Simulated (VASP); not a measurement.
## SrBi3: single point with PBE

Crystal: SrBi3.

```
CELL_PARAMETERS angstrom
5.05222 0.00000 0.00000
0.00000 5.05222 0.00000
0.00000 0.00000 5.05222
ATOMIC_POSITIONS crystal
Sr 0.00000 0.00000 0.00000
Bi 0.50000 0.50000 0.00000
Bi 0.50000 0.00000 0.50000
Bi 0.00000 0.50000 0.50000
```

The cell is a database's computed one.

- Program: VASP 6.6.1
- Task: single point
- Functional: PBE
- Potentials or basis: VASP PAW PBE potentials, release 64 (Sr_sv, Bi_d)
- Cutoff: 520 eV
- k mesh: 4 × 4 × 4
- Occupations: gaussian, width 0.1 eV
- Spin: no spin polarisation
- Dipole correction: no
- Further INCAR settings: ALGO = Normal; EDIFF = 1e-06; NBANDS = 36

```yaml
Pressure: 0.5 GPa
Band_gap_on_the_k_mesh: none (metal or under the smearing width)
```

Levels at points of the mesh, in eV from the Fermi level:
| k point | band 23 | band 24 | band 25 | band 26 | band 27 | band 28 | band 29 | band 30 | band 31 | band 32 |
| --- | --- | --- | --- | --- | --- | --- | --- | --- | --- | --- |
| (0.00, 0.00, 0.00) | -3.31 | -3.31 | -3.31 | 0.48 | 0.48 | 0.48 | 1.53 | 2.11 | 2.11 | 2.77 |
| (0.50, 0.00, 0.00) | -2.78 | -2.78 | -1.88 | -1.60 | -0.95 | -0.95 | -0.49 | 1.77 | 1.77 | 2.99 |
| (0.50, 0.50, 0.00) | -4.31 | -2.54 | -1.47 | -1.47 | -0.96 | -0.96 | -0.88 | 2.34 | 2.97 | 3.28 |
| (0.50, 0.50, 0.50) | -4.91 | -3.59 | -3.59 | -3.59 | 1.44 | 3.38 | 3.38 | 3.38 | 3.43 | 3.43 |

Run time: 49 s on 1 thread of Intel(R) Xeon(R) Platinum 8175M CPU @ 2.50GHz (Skylake/Cascade Lake), with other jobs on the host, peak memory 0.24 GiB.

Caveat: spin-orbit coupling is left out, which moves the levels of the heavy elements.
